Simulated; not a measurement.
**TiSi: iterations to self-consistency**

These are results of an electronic-structure code, DFT PBE, scalar-relativistic, plane waves, PAW, not measurements.

```xyz
2
Lattice="3.7989 0.0000 0.0000 0.0000 1.8067 2.1395 0.0000 -1.8067 2.1395" Properties=species:S:1:pos:R:3 pbc="T T T"
Ti    0.0000    0.0000    0.1919
Si    1.8995    0.0000    2.3819
```

```json
{
 "plane-wave cutoff": "420 eV",
 "Γ-centred k-mesh": "12×16×16",
 "occupation rule": "Gaussian smearing, 0.1 eV",
 "spin treatment": "unpolarised"
}
```

Each run starts from superposed atomic densities and uses Broyden mixing with its automatic preconditioner, at most 120 iterations and the default threshold on the density residual; only the length of the Broyden history differs.

```csv
length of the Broyden history,iterations,converged,"density residual (eV) at iterations 1, 3, 5"
2,9,yes,0.51 0.046 7.1e-05
3,9,yes,0.51 0.046 3.7e-05
5,9,yes,0.51 0.046 3.7e-05
16,8,yes,0.51 0.12 8.4e-06
```

Cost: 4 runs of about 1.5 core-minutes in all, on Arm Neoverse V1 (shared hosts).